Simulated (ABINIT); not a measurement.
Runs of ABINIT 10.8.3 (patched build) on Cu3Pt. Symmetry: Pm-3m, No. 221, cubic system. The conventional cell has a = 3.710 Å, b = 3.710 Å, c = 3.710 Å, α = 90.00°, β = 90.00°, γ = 90.00°. Pt (site symmetry m-3m) has 12 Cu at 2.62 Å as nearest neighbours. Cu (site symmetry 4/mmm) is surrounded by 4 Pt at 2.62 Å and 8 Cu at 2.62 Å. 

| task | level | potentials or basis | cell | gap on the mesh (eV) | pressure (GPa) | V0 of scaled cells (Å³/atom) | B0 (GPa) |
| --- | --- | --- | --- | --- | --- | --- | --- |
| single point | PBE | JTH PAW PBE v2.0 | as given | none | 2.7 | - | - |
| single point | PBE | JTH PAW PBE v2.0 | atoms moved at random, drawn with an rms of 0.05 Å | none | 3.9 | - | - |
| equation of state | PBEsol | JTH PAW PBE v2.0 | as given | - | - | 12.39 | 195 |
| equation of state | PBE | JTH PAW PBE v2.0 | as given | - | - | (b) | (a) |

Alike in all rows: no spin polarisation; k mesh 7 × 7 × 7; cutoff (eV) 707; smearing fermi-dirac 0.05 eV.

Q: Fill in the values left out.

A: (a) 171; (b) 12.98.

Caveats: pressures at fixed basis lie under the slope of the energies (some runs); the PAW data sets were made with another functional, which shifts forces and pressure a little (some runs).

A k mesh can miss the band edges, and the runs leave out spin-orbit coupling on Pt.

A gap of «none» marks a metal or a gap under the smearing width.

Wall-clock times with 4 atoms in the input: PBE single point (2 runs), 3.1 to 35 min each on one thread of Intel Xeon Platinum 8259CL (Skylake/Cascade Lake); PBE equation of state, 20 min on one thread of Intel Xeon Platinum 8259CL (Skylake/Cascade Lake); PBEsol equation of state, 21 min on one thread of AMD EPYC 7R43 (Zen 3). Launch command: `abinit run.abi > log 2>&1`. Each time covers all that its run computed. The hosts were shared with other jobs.
